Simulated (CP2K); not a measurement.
GaSe:

```xyz
4
Lattice="3.7742 0.0000 0.0000 -1.8871 3.2685 0.0000 -1.8871 -1.0895 8.7047" Properties=species:S:1:pos:R:3 pbc="T T T"
Se   -1.8871    1.0895    6.3364
Se    0.0000    2.1790    2.3765
Ga    0.0000    2.1790    7.4914
Ga    0.0000    0.0000    1.2225
```

Measurements of this composition are mostly on another form, of space group No. 187.

Program: CP2K 2026.2. Alike in all runs: task band structure; no spin polarisation; cell as given; k mesh 8 × 8 × 8.

**Question.** Order these runs on this cell by their band gap on the k mesh, lowest first.
A. level PBEsol; potentials or basis POTENTIAL_UZH Se GTH-PBE-q6, Ga GTH-PBE-q13; TZVP-MOLOPT-PBE-GTH basis; smearing fermi-dirac 0.05 eV; EPS_DEFAULT 1.0E-9; NGRIDS 5; points a segment of the path (NPOINTS) 6; CUTOFF of the grids 450 Ry
B. level TB-mBJ; potentials or basis POTENTIAL_UZH Se GTH-PBE-q6, Ga GTH-PBE-q13; TZVP-MOLOPT-PBE-GTH basis; smearing fermi-dirac 0.01 eV; EPS_DEFAULT 1.0E-9; NGRIDS 4; points a segment of the path (NPOINTS) 6; CUTOFF of the grids 675 Ry
C. level r2SCAN; potentials or basis POTENTIAL_UZH Se GTH-SCAN-q6, Ga GTH-SCAN-q13; TZVP-MOLOPT-SCAN-GTH basis; smearing fermi-dirac 0.1 eV; EPS_DEFAULT 1.0E-10; NGRIDS 5; points a segment of the path (NPOINTS) 10; CUTOFF of the grids 675 Ry

**Answer.** A (1.16 eV), B (1.48 eV), C (1.68 eV).

Caveats: the basis of atomic orbitals isn't converged, which shifts pressures, moduli and gaps; this is a model potential without an energy functional, so only levels have meaning (some runs).

Wall time of the runs with 4 atoms in the input: PBEsol band structure, 96 s; r2SCAN band structure, 3.3 min; TB-mBJ band structure, 5.5 min. They ran on 2 MPI ranks of AMD EPYC 7R43 (Zen 3). Launch command: `OMP_NUM_THREADS=1 mpirun -n 2 cp2k.psmp -i gase_bands.inp -o gase_bands.out`. This isn't a like-for-like benchmark. The hosts were shared with other jobs.
